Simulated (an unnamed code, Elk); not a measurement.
## Core levels of ZrC

```yaml
crystal:
  lattice:
    - [0.00000, 2.35021, 2.35021]
    - [2.35021, 0.00000, 2.35021]
    - [2.35021, 2.35021, 0.00000]
  atoms:
    - { symbol: Zr, position: [0.50000, 0.50000, 0.50000] }
    - { symbol: C, position: [0.00000, 0.00000, 0.00000] }
```

Atom numbers follow the list: Zr1, C2.

The structure is an experimental refinement, used without relaxation.

These are results of DFT, PBE, all-electron APW+lo, Dirac cores, scalar-relativistic bands in Elk 11.2.3 with local patches, not measurements.

Sampling and basis: a Γ-centred 11×11×11 k mesh, Fermi–Dirac smearing of 0.0272 eV, R·Kmax = 8 on the mean sphere radius, lmax = 10, no spin polarisation; the unnamed code's LAPW agrees with Elk's plain run of this crystal in finding no gap (where the two part, Elk's levels and gaps are left out).

Levels are Kohn–Sham eigenvalues in eV below the Fermi level. Cores are solved by the Dirac equation on point nuclei, without Breit or QED terms; the bands are scalar-relativistic. These are initial-state values: measured binding energies are usually larger (except deep s levels of the heaviest atoms), while splittings and shifts carry over better.

Zr1 (sphere radius 2.41 bohr, 37.57 e inside): 1s 17810.8, 2s 2461.8, 2p1/2 2252.9, 2p3/2 2167.1, 3s 398.00, 3p1/2 320.25, 3p3/2 306.58, 3d3/2 169.55, 3d5/2 167.06

(1) List the core levels of C2.

Shifts from these values (positive: deeper below the Fermi level) under changes of the run:

```json
{"change": "volume scaled by 1.05", "Zr1 1s (eV)": "+0.32", "Zr1 3d5/2 (eV)": "+0.30", "C2 1s (eV)": "+0.14"}
{"change": "volume scaled by 0.95", "Zr1 1s (eV)": "-0.33", "Zr1 3d5/2 (eV)": "-0.31", "C2 1s (eV)": "-0.13"}
{"change": "functional AM05", "Zr1 1s (eV)": "?", "Zr1 3d5/2 (eV)": "0.00", "C2 1s (eV)": "-2.12"}
{"change": "functional PBEsol", "Zr1 1s (eV)": "-11.80", "Zr1 3d5/2 (eV)": "-0.08", "C2 1s (eV)": "?"}
{"change": "volume scaled by 0.94", "Zr1 1s (eV)": "-0.40", "Zr1 3d5/2 (eV)": "-0.37", "C2 1s (eV)": "-0.15"}
{"change": "volume scaled by 0.98", "Zr1 1s (eV)": "-0.13", "Zr1 3d5/2 (eV)": "-0.12", "C2 1s (eV)": "-0.05"}
{"change": "volume scaled by 1.01", "Zr1 1s (eV)": "+0.07", "Zr1 3d5/2 (eV)": "+0.06", "C2 1s (eV)": "+0.03"}
{"change": "volume scaled by 1.04", "Zr1 1s (eV)": "+0.26", "Zr1 3d5/2 (eV)": "+0.24", "C2 1s (eV)": "+0.11"}
{"change": "volume scaled by 0.96", "Zr1 1s (eV)": "-0.26", "Zr1 3d5/2 (eV)": "-0.24", "C2 1s (eV)": "-0.10"}
{"change": "volume scaled by 0.99", "Zr1 1s (eV)": "-0.07", "Zr1 3d5/2 (eV)": "-0.06", "C2 1s (eV)": "-0.03"}
{"change": "volume scaled by 1.02", "Zr1 1s (eV)": "+0.13", "Zr1 3d5/2 (eV)": "+0.12", "C2 1s (eV)": "+0.06"}
{"change": "volume scaled by 1.06", "Zr1 1s (eV)": "+0.39", "Zr1 3d5/2 (eV)": "+0.36", "C2 1s (eV)": "+0.17"}
```

(2) Fill in "Zr1 1s (eV)" for the row "functional AM05".

(3) What belongs in the row "functional PBEsol", column "C2 1s (eV)"?

Results:

(1) 1s 264.66.

(2) -24.22.

(3) -1.28.

Wall time of the runs with 2 atoms in the input: unnamed code, 26 s. They ran on one thread of various Arm Neoverse processors (where recorded). The times give a sense of scale. Some hosts were shared, and the unnamed code was a development build.
